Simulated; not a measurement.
**Barrier of one jump, H in GaP**

All numbers below come from DFT PBE, scalar-relativistic, plane waves, PAW. (420 eV cutoff, 2×3×3 k-mesh, shifted by half a step, Gaussian smearing of 0.02 eV, no spin polarisation)

In a supercell of 12 host sites with charge -1, interstitial H hops to an equivalent place, moving 3.20 Å between the relaxed ends. Climbing-image nudged elastic band at fixed cell with images 0 (start) to 6 (end), the path measured over all atoms, converged to 0.05 eV/Å; the order of the saddle wasn't checked, and the small cell leaves errors of about a tenth of an eV. Zero-point motion and tunnelling, which matter for H, are left out.

Start:

```xyz
13
Lattice="0.0000 0.0000 6.3938 -5.8216 -3.3611 0.0000 5.8216 -3.3611 0.0000" Properties=species:S:1:pos:R:3 pbc="T T T"
Ga    0.0000   -2.1819    3.2864
Ga   -1.9423   -5.5967    3.2075
Ga   -3.8794   -2.2355    3.2075
Ga   -1.8374   -1.1837    6.3777
Ga    1.8374   -1.1838    6.3777
Ga    0.0000   -5.1178    6.6131
P     0.0000   -2.4529    5.6369
P    -2.0336   -5.6905    5.5686
P    -3.7880   -2.3294    5.5686
P    -1.9416   -1.1160    2.3807
P     1.9416   -1.1160    2.3807
P     0.0000   -4.4224    2.4776
H     0.0000    0.0602    0.9385
```

Atom 13 jumps to (-0.052, 0.030, -2.258) Å.

Problem. Give the energy along the band and the structure at its top.

Solution.
| image | path (Å) | E − E(0) (eV) | H x (Å) | H y (Å) | H z (Å) | force on H (eV/Å) |
| --- | --- | --- | --- | --- | --- | --- |
| 0 | 0.00 | 0.000 | 0.000 | 0.060 | 0.938 | 0.01 |
| 1 | 0.66 | 0.131 | 0.013 | -0.046 | 0.508 | 0.42 |
| 2 | 1.31 | 0.638 | 0.022 | -0.062 | -0.149 | 0.83 |
| 3 | 1.97 | 1.014 | 0.032 | -0.055 | -0.799 | 0.00 |
| 4 | 2.60 | 0.662 | 0.043 | -0.050 | -1.357 | 0.66 |
| 5 | 3.23 | 0.251 | 0.056 | -0.043 | -1.957 | 0.49 |
| 6 | 3.85 | 0.000 | -0.052 | 0.030 | -2.258 | 0.01 |

Barrier 1.01 eV. Image 3:
```xyz
13
Lattice="0.0000 0.0000 6.3938 -5.8216 -3.3611 0.0000 5.8216 -3.3611 0.0000" Properties=species:S:1:pos:R:3 pbc="T T T"
Ga    0.0315   -2.2975    3.2765
Ga   -1.9104   -5.6561    3.2763
Ga   -3.8482   -2.2950    3.2765
Ga   -1.7639   -1.0920    6.3735
Ga    1.8280   -1.0920    6.3735
Ga    0.0320   -4.7038    6.3736
P     0.0320   -2.4474    5.6658
P    -2.0397   -5.5813    5.6657
P    -3.7179   -2.2202    5.6657
P    -1.8882   -1.1635    2.4249
P     1.9513   -1.1634    2.4250
P     0.0316   -4.5604    2.4249
H     0.0320   -0.0550   -0.7989
```

Cost: 1 run of about 11 core-minutes, on Arm Neoverse V1 (shared hosts).